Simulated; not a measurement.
SnS₂: from supercell energies to defect levels (Cr on the Sn site)

The calculation used an electronic-structure code, DFT PBE, scalar-relativistic, plane waves, PAW. (420 eV cutoff, 2×2×2 k-mesh, Gaussian smearing of 0.01 eV, collinear spin)

Host crystal, relaxed:

```
Sn S
1.0
     3.70312    0.00000    0.00000
    -1.85156    3.20700    0.00000
     0.00000    0.00000    6.82768
Sn S
1 2
Direct
  0.00000 0.00000 0.00000
  0.33333 0.66667 0.21645
  0.66667 0.33333 0.78355
```

The Cr on the Sn site was set at (0.000, 0.000, 0.000) of the host cell, in a supercell of 12 sites (324 Å³), relaxed at fixed cell in each charge q. The host's Kohn–Sham gap is 1.53 eV and its static dielectric constant 12.3 (mean). For each charge: the supercell's free energy over the neutral one with q electrons exchanged at the valence band top, F(q) − F(0) + qE_v; the image-charge term; and the term that aligns the potential far from the defect with the host's.

```tsv
q	F(q) − F(0) + qE_v (eV)	image charge (eV)	alignment (eV)
+1	0.276	0.228	-0.522
0	0.000	0.000	0.000
-1	-0.127	0.228	0.491
```

**Question.** Add the terms and find the levels between neighbouring charges, ε(q/q′) = [A(q′) − A(q)]/(q − q′), with and without the two corrections.

**Answer.** A(q): -0.019 eV for +1, 0.000 eV for 0, 0.593 eV for -1.
```csv
level,corrected (eV over E_v),uncorrected (eV)
(+1/0),0.02,-0.28
(0/-1),0.59,-0.13
```

As a check, a point charge in a simple cubic cell of this volume has q²αe²/(2εL) = 0.241 q² eV (e² = 14.40 eV Å, α = 2.837, L = 6.87 Å); the shape of the real cell and the anisotropy of ε can change it somewhat. The term grows as q², so it pushes donor levels down and acceptor levels up. The program doubts the alignment for q = +1, -1, so levels beside it are uncertain by about that term.

**Question.** Which of these charges is lowest with the Fermi level at the valence band top, at mid-gap and at the conduction band bottom?

**Answer.** The line A(q) + qE_F that lies lowest gives the charge: +1 at E_F = 0.00 eV, -1 at E_F = 0.77 eV, -1 at E_F = 1.53 eV. In charge +1, 0 the cell has partly filled levels, from a carrier spread over the host's bands, a defect level that the small cell broadens into a band, or a degenerate defect level that the symmetric start can't split, so the levels beside it are doubtful. Without the alignment that the program doubts, the level (+1/0) would lie at -0.50 eV, outside the gap, so these runs don't decide whether the defect changes charge there. Charges beyond those computed could lie lower near the band edges.

**Question.** The neutral defect forms at 0.14 eV with atoms taken from and returned to the elements. What are the formation energies at those three Fermi levels, and what share of sites would hold the defect at 1200 K with E_F at mid-gap, if the host still stood at that temperature?

**Answer.** E_f = E_f(0) + A(q) + qE_F = 0.12, -0.03, -0.79 eV. With E_f this low the dilute formula fails: the defect would form in large numbers and pin the Fermi level, or these chemical potentials lie outside the host's range of stability. Both elements stand at their elemental potentials, a limit that the host or competing compounds often put out of reach. The small cell and the narrow Kohn–Sham gap leave errors of tenths of an eV or more.

Cost: 4 runs of about 5.1 core-minutes in all, on Intel Xeon Processor @ 2.50GHz (Skylake/Cascade Lake) (shared hosts).